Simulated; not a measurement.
# SnPt3 (100): what the settings of a slab run do

How much do vacuum, thickness, mesh, cutoff and the like matter for a slab of SnPt3 (100)? Settings are changed run by run, sound or not.

Computed with an electronic-structure code (DFT PBE, scalar-relativistic, plane waves, PAW, unless a step's input says otherwise).

1 further run of the same task is left out (it didn't finish). Runs told in other sessions of the task aren't counted.

**1. The structure to begin with**

The structure is tetragonal, space group P4mm (No. 99). The conventional cell has a = 4.061 Å, b = 4.061 Å, c = 25.151 Å, α = 90.00°, β = 90.00°, γ = 90.00°. Around Pt (site symmetry 2mm) lie 6 Pt at 2.87 Å and 2 Sn at 2.87 Å. Sn (site symmetry 4mm) is surrounded by 12 Pt at 2.87 Å. Pt (site symmetry 4mm) is surrounded by 8 Pt at 2.87 Å and 4 Sn at 2.87 Å. Pt (site symmetry 2mm) is surrounded by 4 Sn at 2.87 Å and 8 Pt at 2.87 Å. Around Sn (site symmetry 4mm) lie 8 Pt at 2.87 Å. Only part of the 9 independent sites is listed.

Structure file:

```
Pt Sn
1.0
     4.06060    0.00000    0.00000
     0.00000    4.06060    0.00000
     0.00000    0.00000   25.15149
Pt Sn
9 3
Direct
  0.00000 0.50000 0.29819
  0.50000 0.00000 0.29819
  0.50000 0.50000 0.37892
  0.00000 0.50000 0.45964
  0.50000 0.00000 0.45964
  0.50000 0.50000 0.54036
  0.00000 0.50000 0.62108
  0.50000 0.00000 0.62108
  0.50000 0.50000 0.70181
  0.00000 0.00000 0.37892
  0.00000 0.00000 0.54036
  0.00000 0.00000 0.70181
```

It is a (100) slab, 10.2 Å thick as cut, with 15 Å of vacuum; its outer planes are SnPt (top) and Pt (bottom), with the atoms at the bulk's places. The base run, made before with the input below, converged in 11 cycles: energy -130780.7096 eV, largest force 1.002 eV/Å, work function 4.65 eV (top face), 5.56 eV (bottom face), dipole along +c 0.083 e·Å per cell.

input.yaml reads:

```yaml
crystal:
  lattice:
    - [4.0605959499, 0.0, 0.0]
    - [0.0, 4.0605959499, 0.0]
    - [0.0, 0.0, 25.1514898747]
  atoms:
    - { symbol: Pt, position: [0.0, 0.5, 0.2981930708] }
    - { symbol: Pt, position: [0.5, 0.0, 0.2981930708] }
    - { symbol: Sn, position: [0.0, 0.0, 0.3789158425] }
    - { symbol: Pt, position: [0.5, 0.5, 0.3789158425] }
    - { symbol: Pt, position: [0.0, 0.5, 0.4596386142] }
    - { symbol: Pt, position: [0.5, 0.0, 0.4596386142] }
    - { symbol: Sn, position: [0.0, 0.0, 0.5403613858] }
    - { symbol: Pt, position: [0.5, 0.5, 0.5403613858] }
    - { symbol: Pt, position: [0.0, 0.5, 0.6210841575] }
    - { symbol: Pt, position: [0.5, 0.0, 0.6210841575] }
    - { symbol: Sn, position: [0.0, 0.0, 0.7018069292] }
    - { symbol: Pt, position: [0.5, 0.5, 0.7018069292] }
basis:
  ecutwfc: 420
kpoints:
  mp_grid: { grid: [9, 9, 1] }
hamiltonian:
  xc: pbe
scf:
  occupations: { method: gaussian, width: 0.1 }
output:
  forces: true
  eigenvalues: true
efield:
  axis: 3
  dipole_correction: true
  ramp_width: 0.04
```

**2. Changed: no preconditioner, β = 0.7**

A dipole layer in the vacuum cancels the field that periodic copies would set up if the slab's two faces differ.

Edit input.yaml of step 1 so:

```diff
@@ -26,4 +26,7 @@
   occupations: { method: gaussian, width: 0.1 }
+  mixing: { preconditioner: none, beta: 0.7 }
+  max_iter: 99
 output:
   forces: true
+  stress: true
   eigenvalues: true
```

The run is started by

```console
> dft run input.yaml --threads 4 --pin off --max-ram 10240MiB --backend cpu --events-out ev --progress --plain --runs-dir out
```

The program printed (excerpt; [...] marks lines left out):

```text
[...]
SCF converged after 23 iterations
Stability not checked: this state was not tested for a lower state beside it, because the mixer in use, unlike msr1, does not test its closes by its own steps (another_mixer; see scf.mixing.algorithm and scf.lower_state_search)
Free energy (F): -130780.737132 eV
[...]
E sigma→0 (E₀):  -130780.709581 eV
Entropy (-TS):   -0.055102 eV (-4.592 meV/atom)
Fermi energy:    7.214840 eV
Dipole field:    D = 0.036291 V/Å  (p = 0.083172 e·Å, saw-weighted, corrected)
Work function:   Φ+ = 4.6507 eV   Φ− = 5.5634 eV
Levels:          The Fermi level and band energies are counted from a zero that moves with the ramp; work functions are not
[...]
--- Forces (eV/Å), atoms counted from 1 ---
  atom   1  Pt     0.00000000     0.00000000     0.66623068
  atom   2  Pt     0.00000000     0.00000000     0.66623068
  atom   3  Sn    -0.00000000    -0.00000000    -1.00225783
  atom   4  Pt    -0.00000000     0.00000000    -0.22335743
  atom   5  Pt     0.00000000     0.00000000    -0.03063357
  atom   6  Pt    -0.00000000     0.00000000    -0.03063357
  atom   7  Sn    -0.00000000     0.00000000    -0.19749696
  atom   8  Pt     0.00000000     0.00000000     0.06855921
[...]
--- Stress (GPa, compression-positive) ---
       -2.542073      -0.000000      -0.000000
       -0.000000      -2.542073      -0.000000
       -0.000000      -0.000000      -1.102939
  P = ⅓ Tr σ = -2.0624 GPa (-20.624 kbar)
--- Band table (eV; the first three rows and the last of 15) ---
[...]
```

Run time: 64 s. Hardware: 4 threads of Intel Xeon Platinum 8488C (Sapphire Rapids), shared host; peak memory 1.5 GiB.

This gives work function 4.65 eV (top face), 5.56 eV (bottom face); dipole along +c 0.083 e·Å per cell.

**3. Try: at most 2 SCF cycles**

Edit input.yaml of step 2 so:

```diff
@@ -26,4 +26,3 @@
   occupations: { method: gaussian, width: 0.1 }
-  mixing: { preconditioner: none, beta: 0.7 }
-  max_iter: 99
+  max_iter: 2
 output:
```

The run is started by

```console
> dft run input.yaml --threads 4 --pin off --max-ram 10240MiB --backend cpu --events-out ev --progress --plain --runs-dir out
```

The program printed:

```text
Warning: RAYON_NUM_THREADS=4 ignored (pool sized by the plan → 4); use --threads N
Engine: dft, x86_64-unknown-linux-gnu
Pseudopotentials: kind: paw
Pseudopotential: Pt, paw, valence charge 18, recommended cutoff 420 eV (normal), Pt.paw
Pseudopotential: Sn, paw, valence charge 14, recommended cutoff 420 eV (normal), Sn.paw
Functional definition: PBE
  parameter kappa = 0.804
  parameter beta = 0.06672455060314922
  exchange = pbe_x(kappa = kappa, mu = beta*pi^2/3)
  correlation = pbe_c(beta = beta)
Crystal: 12 atoms, lattice volume = 414.709 Å³
Basis set: ecut = 420 eV, 8133 PW (Γ), exchange–correlation on 60×60×360 points (8 copies of the dense FFT grid, shifted against one another)
Bands: 123, of which v1, the nominal top of the filled ones, is band 102 counted from 1 (101 counted from 0)
Symmetry: 8 space group operations
Space group: P4mm (ITA 99), of the structure as read, at distance tolerance 7.5e-5 Å
k-points: 15 of 81
Non-local potential: Pt, projectors of the file, l = 0: 3, l = 1: 2, l = 2: 2, l = 3: 1
Non-local potential: Sn, projectors of the file, l = 0: 2, l = 1: 2, l = 2: 2, l = 3: 2
PAW form: soft (Blöchl's): semilocal exchange-correlation on the pseudo side does not see the compensation charge
PAW one-centre angular grid: Pt, 590 points (default); XC on 64 Gauss nodes
PAW one-centre angular grid: Sn, 590 points (default); XC on 64 Gauss nodes
Initial density: superposition of atomic densities (neutral atoms: chi_scale 0, normalization atom), corrected by the library's trained network
Initial wavefunctions: pseudopotential atomic-orbital guess
Functional: x = pbe(κ = 0.804, μ = 0.2195149727645171), c = pbe(β = 0.06672455060314922)
SCF iter   1: F=—  HF=-130780.959084 eV  |F-HF|=—  |Δ(HF+E_count)|=         —  Δρ=1.04e-2  dr2=1.34e1  ethr=1.77e-3  p=0.022 e·Å  D=9.56e-3 V/Å  ΔV_dip=-0.24 eV  dr2_dipole=1.02e1  V_vac-E_F(+/−)=4.65/4.90 eV  ⟨swp⟩=12.9  Hψ=22061  notcnv=0
efield: sawtooth ramp at fractional position 0.9800 (placed from the atoms, in the widest stretch of the axis that holds none; the zero of the levels goes with the place), width 0.0400; the density the first Hamiltonian is built on has a dipole p = 0.022 e·Å; the dipole correction subtracts the counter field D = 9.56e-3 V/Å, which shifts the + side's vacuum level by -0.24 eV against the − side's; the planar-averaged density in the ramp window peaks in size at 1.7e-5 e/Å³
preconditioner: auto → LDOS  [metal: Δε(μ)=0.041 eV  Ē_g=11.552 eV  σ=0.100 eV  W_gap=0.23  n_scr=114 (ndim 8)  ℏωp=20.9 eV  f_vac=0.464  D(μ)=7.19/eV (n_scr^D=42)  β→1.0]
SCF iter   2: F=—  HF=-130780.771213 eV  |F-HF|=—  |Δ(HF+E_count)|=   1.88e-1  Δρ=5.89e-3  dr2=1.98e0  ethr=1.77e-3  p=0.110 e·Å  D=4.79e-2 V/Å  ΔV_dip=-1.20 eV  dr2_dipole=1.57e0  V_vac-E_F(+/−)=4.53/5.73 eV  ⟨swp⟩=11.5  Hψ=12908  notcnv=0
WARN: efield: at this solve's end the planar-averaged density reaches 1.73e-5 e/Å³ inside the ramp window [0.9402, 0.0598] (bound 1e-5 e/Å³), and -1.38e-5 e/Å³ on another of its planes; by the running means of the window's planes the mean density over a ramp is at most 1.09e-5 e/Å³, which is held to the bound (the quickstart, § The vacuum guard, A window that rings); the window's nearer edge stands 6.00 Å from this solve's nearest atom along the axis. Its work functions, free energy, forces, stress, dipole, levels and responses can be off, and this figure does not tell by how much. A short vacuum, a low `basis.ecutwfc` or `basis.ecutrho_ratio` and negative occupations (`scf.occupations.method`) can put density there. See the manual's quickstart, § The vacuum guard
Error: did not converge after 2 iterations: dr2 = 1.98e0 (threshold 1.00e-7), under the density mixer `msr1`, which `scf.mixing.algorithm: auto` chose by the deck's other keys (type `scf.mixing.algorithm: msr1` to keep it); raise `scf.max_iter`, which need not help a stalled SCF, or adjust the mixing (`scf.mixing`) or, under a smearing, its width (`scf.occupations.width`, in either direction: another width is another result); this SCF holds its density and magnetisation to the symmetry operations that it keeps, and cannot end on a state that breaks one of them: if the state sought breaks one, re-run with `crystal.symmetry.detect: false`, without `crystal.symmetry.time_reversal: true`, on a non-collinear deck whose state breaks time reversal, with `crystal.symmetry.time_reversal: false` beside it (there exact exchange or a DFT+U term alone can polarise the run; a magnetic state wants starting moments), where the deck allows it (that run may end on another state, and need not converge either); this run sums exchange and correlation on more points than the dense box has (`basis.xc_grid`), where a deck that converges on the dense box may not converge: try another level (where the key is left out runs that use forces, runs that use the stress, dielectric runs by a finite field, finite-displacement phonons, runs of phonons.displacement_patterns under a GGA or a meta-GGA, phonons by method: dfpt, dielectric runs by the response, runs on support functions, runs on PAW files under a meta-GGA or a hybrid on one, runs at kind: all_electron or under a hybrid on a GGA, runs under a text's formulas of a gradient, and runs on PAW files that evaluate rPW86 or Becke's exchange or LYP's correlation can take a finer level, which can go by the root key accuracy; a number is taken as typed), or, where it is served, `1`, the dense box, on which forces and the stress change with where the atoms sit on the grid; a lower level also moves a field's Born charges, by the response (dielectric, § Limitations, in the input reference) or by a finite field; under a meta-GGA, try another mixer (`scf.mixing.algorithm: anderson` or `broyden`); mind that the stability of the state on which such a run converges can go unchecked at the default of `scf.lower_state_search`; see `basis.xc_grid`, Limitations — the other mixer that `auto` picks from is left to try (`scf.mixing.algorithm: broyden`); it can need more iterations, either can converge an SCF that the other leaves open, and the two can end on different states; the input reference at `scf.mixing.algorithm` says more, and from which start to try it
```

Run time: 15 s. Hardware: 4 threads of Intel Xeon Platinum 8488C (Sapphire Rapids), shared host; peak memory 1.5 GiB.

The run did not reach its result, so its numbers are not used.

**4. Changed: occupations gaussian 0.5 eV**

Edit input.yaml of step 3 so:

```diff
@@ -25,4 +25,3 @@
 scf:
-  occupations: { method: gaussian, width: 0.1 }
-  max_iter: 2
+  occupations: { method: gaussian, width: 0.5 }
 output:
```

The run is started by

```console
> dft run input.yaml --threads 4 --pin off --max-ram 10240MiB --backend cpu --events-out ev --progress --plain --runs-dir out
```

The program printed (excerpt; [...] marks lines left out):

```text
[...]
SCF converged after 9 iterations
Free energy (F): -130781.225724 eV
[...]
E sigma→0 (E₀):  -130780.762298 eV
Entropy (-TS):   -0.926851 eV (-77.238 meV/atom)
Fermi energy:    7.273066 eV
Dipole field:    D = 0.030245 V/Å  (p = 0.069315 e·Å, saw-weighted, corrected)
Work function:   Φ+ = 4.6796 eV   Φ− = 5.4403 eV
Levels:          The Fermi level and band energies are counted from a zero that moves with the ramp; work functions are not
[...]
--- Forces (eV/Å), atoms counted from 1 ---
  atom   1  Pt     0.00000000     0.00000000     0.62319523
  atom   2  Pt     0.00000000     0.00000000     0.62319523
  atom   3  Sn    -0.00000000     0.00000000    -0.94495035
  atom   4  Pt    -0.00000000     0.00000000    -0.25103705
  atom   5  Pt    -0.00000000     0.00000000    -0.04058863
  atom   6  Pt    -0.00000000     0.00000000    -0.04058863
  atom   7  Sn    -0.00000000     0.00000000    -0.05950978
  atom   8  Pt     0.00000000    -0.00000000     0.02798365
[...]
--- Stress (GPa, compression-positive) ---
       -2.429568      -0.000000      -0.000000
       -0.000000      -2.429568      -0.000000
       -0.000000      -0.000000      -0.887564
  P = ⅓ Tr σ = -1.9156 GPa (-19.156 kbar)
--- Band table (eV; the first three rows and the last of 15) ---
[...]
```

Wall time 24 s (4 threads of Intel Xeon Platinum 8488C (Sapphire Rapids), shared host); peak memory 1.5 GiB.

Read from this run: work function 4.68 eV (top face), 5.44 eV (bottom face); dipole along +c 0.069 e·Å per cell.

**5. Try: vacuum of 10 Å**

input.yaml reads:

```yaml
crystal:
  lattice:
    - [4.0605959499, 0.0, 0.0]
    - [0.0, 4.0605959499, 0.0]
    - [0.0, 0.0, 20.1514898747]
  atoms:
    - { symbol: Pt, position: [0.0, 0.5, 0.248120612] }
    - { symbol: Pt, position: [0.5, 0.0, 0.248120612] }
    - { symbol: Sn, position: [0.0, 0.0, 0.3488723672] }
    - { symbol: Pt, position: [0.5, 0.5, 0.3488723672] }
    - { symbol: Pt, position: [0.0, 0.5, 0.4496241224] }
    - { symbol: Pt, position: [0.5, 0.0, 0.4496241224] }
    - { symbol: Sn, position: [0.0, 0.0, 0.5503758776] }
    - { symbol: Pt, position: [0.5, 0.5, 0.5503758776] }
    - { symbol: Pt, position: [0.0, 0.5, 0.6511276328] }
    - { symbol: Pt, position: [0.5, 0.0, 0.6511276328] }
    - { symbol: Sn, position: [0.0, 0.0, 0.751879388] }
    - { symbol: Pt, position: [0.5, 0.5, 0.751879388] }
basis:
  ecutwfc: 420
kpoints:
  mp_grid: { grid: [9, 9, 1] }
hamiltonian:
  xc: pbe
scf:
  occupations: { method: gaussian, width: 0.1 }
output:
  forces: true
  stress: true
  eigenvalues: true
  write_density: true
  write_potential: true
  elf: true
  volumetric_format: npy
efield:
  axis: 3
  dipole_correction: true
  ramp_width: 0.04
```

The run is started by

```console
> dft run input.yaml --threads 4 --pin off --max-ram 10240MiB --backend cpu --events-out ev --progress --plain --runs-dir out
```

The program printed (excerpt; [...] marks lines left out):

```text
Warning: RAYON_NUM_THREADS=4 ignored (pool sized by the plan → 4); use --threads N
[...]
[... 4 set-up lines as earlier in the session ...]
[...]
Crystal: 12 atoms, lattice volume = 332.267 Å³
Basis set: ecut = 420 eV, 6523 PW (Γ), exchange–correlation on 60×60×270 points (8 copies of the dense FFT grid, shifted against one another)
Bands: 123, of which v1, the nominal top of the filled ones, is band 102 counted from 1 (101 counted from 0)
[... 1 set-up line as earlier in the session ...]
Space group: P4mm (ITA 99), of the structure as read, at distance tolerance 6.9e-5 Å
k-points: 15 of 81
[...]
SCF iter   1: F=—  HF=-130780.914021 eV  |F-HF|=—  |Δ(HF+E_count)|=         —  Δρ=1.11e-2  dr2=9.60e0  ethr=1.77e-3  p=0.029 e·Å  D=1.60e-2 V/Å  ΔV_dip=-0.32 eV  dr2_dipole=1.12e1  V_vac-E_F(+/−)=4.63/4.95 eV  ⟨swp⟩=7.3  Hψ=7591  notcnv=0  defer=56
[...]
WARN: efield: at this solve's end the planar-averaged density reaches 1.69e-4 e/Å³ inside the ramp window [0.9304, 0.0696] (bound 1e-5 e/Å³); the window's nearer edge stands 3.60 Å from this solve's nearest atom along the axis. Its work functions, free energy, forces, stress, dipole, [...]
WARN: The output density's exchange-correlation potential varies sharply where the density is thin. Do not read a vacuum level from v_tot or v_xc, or from such a field of the output density. On a cell that repeats whose density bears no net charge and no dipole along the vacuum's axis use [...]
SCF converged after 11 iterations
Free energy (F): -130780.737101 eV
[...]
E sigma→0 (E₀):  -130780.709557 eV
Entropy (-TS):   -0.055087 eV (-4.591 meV/atom)
Fermi energy:    10.272259 eV
Dipole field:    D = 0.045591 V/Å  (p = 0.083715 e·Å, saw-weighted, corrected)
Work function:   Φ+ = 4.6449 eV (in doubt: plateau slope 1.8e-2 eV/Å)   Φ− = 5.5651 eV
Levels:          The Fermi level and band energies are counted from a zero that moves with the ramp; work functions are not
Vacuum region:   at the solve's end the planar-averaged density reaches 1.69e-4 e/Å³ inside the ramp window [0.9304, 0.0696] (bound 1e-5 e/Å³)
[...]
--- Forces (eV/Å), atoms counted from 1 ---
  atom   1  Pt     0.00000000     0.00000000     0.66623510
  atom   2  Pt     0.00000000     0.00000000     0.66623510
  atom   3  Sn    -0.00000000     0.00000000    -1.00224249
  atom   4  Pt     0.00000000     0.00000000    -0.22341744
  atom   5  Pt     0.00000000     0.00000000    -0.03065334
  atom   6  Pt    -0.00000000     0.00000000    -0.03065334
  atom   7  Sn    -0.00000000     0.00000000    -0.19747642
  atom   8  Pt     0.00000000     0.00000000     0.06857024
[...]
--- Stress (GPa, compression-positive) ---
       -3.172990       0.000000       0.000000
        0.000000      -3.172990       0.000000
        0.000000       0.000000      -1.376488
  P = ⅓ Tr σ = -2.5742 GPa (-25.742 kbar)
--- Band table (eV; the first three rows and the last of 15) ---
[...]
```

It took 23 s on 4 threads of Intel Xeon Platinum 8488C (Sapphire Rapids), shared host; peak memory 1.3 GiB.

Read from this run: work function 4.64 eV (top face), 5.57 eV (bottom face); dipole along +c 0.084 e·Å per cell. The log marks the vacuum level as in doubt, so these levels are not sound.

**6. Setting: field of 1.5 V/Å along c**

input.yaml reads:

```yaml
crystal:
  lattice:
    - [4.0605959499, 0.0, 0.0]
    - [0.0, 4.0605959499, 0.0]
    - [0.0, 0.0, 25.1514898747]
  atoms:
    - { symbol: Pt, position: [0.0, 0.5, 0.2981930708] }
    - { symbol: Pt, position: [0.5, 0.0, 0.2981930708] }
    - { symbol: Sn, position: [0.0, 0.0, 0.3789158425] }
    - { symbol: Pt, position: [0.5, 0.5, 0.3789158425] }
    - { symbol: Pt, position: [0.0, 0.5, 0.4596386142] }
    - { symbol: Pt, position: [0.5, 0.0, 0.4596386142] }
    - { symbol: Sn, position: [0.0, 0.0, 0.5403613858] }
    - { symbol: Pt, position: [0.5, 0.5, 0.5403613858] }
    - { symbol: Pt, position: [0.0, 0.5, 0.6210841575] }
    - { symbol: Pt, position: [0.5, 0.0, 0.6210841575] }
    - { symbol: Sn, position: [0.0, 0.0, 0.7018069292] }
    - { symbol: Pt, position: [0.5, 0.5, 0.7018069292] }
basis:
  ecutwfc: 420
kpoints:
  mp_grid: { grid: [9, 9, 1] }
hamiltonian:
  xc: pbe
scf:
  occupations: { method: gaussian, width: 0.1 }
  max_iter: 55
output:
  forces: true
  stress: true
  eigenvalues: true
efield:
  axis: 3
  dipole_correction: true
  ramp_width: 0.04
  amplitude: 1.5
```

The run is started by

```console
> dft run input.yaml --threads 4 --pin off --max-ram 10240MiB --backend cpu --events-out ev --progress --plain --runs-dir out
```

The program printed (excerpt; [...] marks lines left out):

```text
Warning: RAYON_NUM_THREADS=4 ignored (pool sized by the plan → 4); use --threads N
[...]
[... 4 set-up lines as earlier in the session ...]
[...]
Crystal: 12 atoms, lattice volume = 414.709 Å³
Basis set: ecut = 420 eV, 8133 PW (Γ), exchange–correlation on 60×60×360 points (8 copies of the dense FFT grid, shifted against one another)
Bands: 123, of which v1, the nominal top of the filled ones, is band 102 counted from 1 (101 counted from 0)
[... 2 set-up lines as earlier in the session ...]
k-points: 15 of 81
[...]
SCF iter   1: F=—  HF=-130785.880851 eV  |F-HF|=—  |Δ(HF+E_count)|=         —  Δρ=5.37e-2  dr2=1.02e2  ethr=3.10e-3  p=2.208 e·Å  D=9.63e-1 V/Å  ΔV_dip=-24.23 eV  dr2_dipole=6.65e1  V_vac-E_F(+/−)=11.87/4.23 eV  ⟨swp⟩=9.0  Hψ=8726  notcnv=0  defer=66
[...]
WARN: efield: at this solve's end the planar-averaged density reaches 7.08e-5 e/Å³ inside the ramp window [0.9402, 0.1209] (bound 1e-5 e/Å³); the window's nearer edge stands 4.46 Å from this solve's nearest atom along the axis. Its free energy, forces, stress, dipole, levels and responses [...]
Dipole field:    D = 0.835350 V/Å  (p = 1.914477 e·Å, saw-weighted, corrected)
Work function:   not extracted (applied field tilts the vacuum); planar V_es + V_field profile in the machine report
Levels:          The Fermi level and band energies are counted from a zero that moves with the ramp; work functions are not
Vacuum region:   at the solve's end the planar-averaged density reaches 7.08e-5 e/Å³ inside the ramp window [0.9402, 0.1209] (bound 1e-5 e/Å³)
[...]
--- Forces (eV/Å), atoms counted from 1 ---
  atom   1  Pt     0.00000000     0.00000000     0.57861157
  atom   2  Pt     0.00000000    -0.00000000     0.57861157
  atom   3  Sn    -0.00000000     0.00000000    -0.94213807
  atom   4  Pt    -0.00000000     0.00000000    -0.23253495
  atom   5  Pt     0.00000000    -0.00000000    -0.01989224
  atom   6  Pt    -0.00000000     0.00000000    -0.01989224
  atom   7  Sn    -0.00000000     0.00000000    -0.24541196
  atom   8  Pt     0.00000000    -0.00000000     0.14732740
[...]
--- Stress (GPa, compression-positive) ---
       -1.906851       0.000000      -0.000000
        0.000000      -1.906851       0.000000
       -0.000000       0.000000      -0.735593
  P = ⅓ Tr σ = -1.5164 GPa (-15.164 kbar)
--- Band table (eV; the first three rows and the last of 15) ---
[...]
```

Wall time 33 s (4 threads of Intel Xeon Platinum 8488C (Sapphire Rapids), shared host); peak memory 1.5 GiB.

(Part 1 of 2 ends here.)
